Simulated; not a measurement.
# SrTl: strain energy, fitted

SrTl, Pm-3m, a = 4.021 Å. The structure is a COD entry; whether it is the stable form wasn't checked. The program: PBEsol, PAW, 420 eV, Γ-centred 14×14×14 mesh on 2 atoms, Gaussian smearing 0.10 eV; no spin polarisation. Series: strain along c alone, the other axes held, atoms fixed by symmetry; x is the strain in per cent. y is the free energy over the unstrained cell, V0 = 32.517 Å³/atom.

| x (%) | y (meV/atom) |
| --- | --- |
| -3.0 | 4.72 |
| -2.0 | 2.01 |
| -1.0 | 0.46 |
| 0.0 | 0.00 |
| 1.0 | 0.58 |
| 2.0 | 2.12 |
| 3.0 | ? |

Q: Fit y = c2 x² + c3 x³ to the other rows, turn c2 into a modulus, and predict the missing energy.

A: Least squares on the rows shown. y = 0.5247 x² + 0.001236 x³. In eV per unit strain² c2 is 5.247; this is C33 with relaxed ions (E = ½ C33 V0 ε²): 2 × 5.247 × 160.2 / (32.517) = 52 GPa. The unstrained cell keeps some stress along the strain, worth a slope of 0.07 meV/atom per %, which the form leaves out. With a term in x⁴ added, the coefficient of x² becomes 0.4960, 5 % less, which shows how far this figure hangs on the form. At x = 3.0 the fit asked for gives 4.76 meV/atom. The run gave 4.58 meV/atom, so the fit is 0.18 meV/atom too high, 3.8 % of the span of the series, against an rms of 0.05 meV/atom on the fitted rows. The row lies outside the fitted range. With a term in x⁴ added, a fit to the same known rows predicts 5.11 meV/atom, further off still.

Spin–orbit coupling is left out, which can shift energies with elements as heavy as these.

Time and hardware: 7 of the runs behind this (PBEsol single point; inputs of 2 atoms) took 6.7 to 16 s of wall time each (median 15 s), on one thread of Arm Neoverse V1. Launch command: `dft run input.yaml --threads 1 --pin off --max-ram 2560MiB --backend cpu --events-out ev --progress --plain --runs-dir out`. The hosts were shared, so the times are rough. The program was a development build.
